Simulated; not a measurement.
## Ge: the effect of functional

Crystal: Ge.

```xyz
2
Lattice="0.0000 2.8289 2.8289 2.8289 0.0000 2.8289 2.8289 2.8289 0.0000" Properties=species:S:1:pos:R:3 pbc="T T T"
Ge    4.2434    4.2434    4.2434
Ge    2.8289    2.8289    2.8289
```

Alike in all runs:

| Property | Result |
| --- | --- |
| Program | unnamed code |
| Task | band structure |
| Potentials or basis | all-electron LAPW, scalar-relativistic |
| Basis error allowed | 0.001 eV/atom |
| k mesh | 8 × 8 × 8 |
| Occupations | fermi-dirac, width 0.05 eV |
| Spin | no spin polarisation |

```csv
functional,cutoff,pressure (GPa)
PBEsol,317 eV (chosen from the basis error),0.6
LDA,317 eV (chosen from the basis error),?
r2SCAN,316 eV (chosen from the basis error),0.7
```

What does the run with functional LDA give?

Pressure -1.3 GPa.

Runs at the PBE level aren't shown here.

Wall-clock times with 2 atoms in the input: LDA band structure, 13 s; PBEsol band structure, 13 s; r2SCAN band structure, 16 s. They ran on one thread of AMD EPYC 7R43 (Zen 3). Each time covers all that its run computed. The hosts were shared, and the program was a development build.
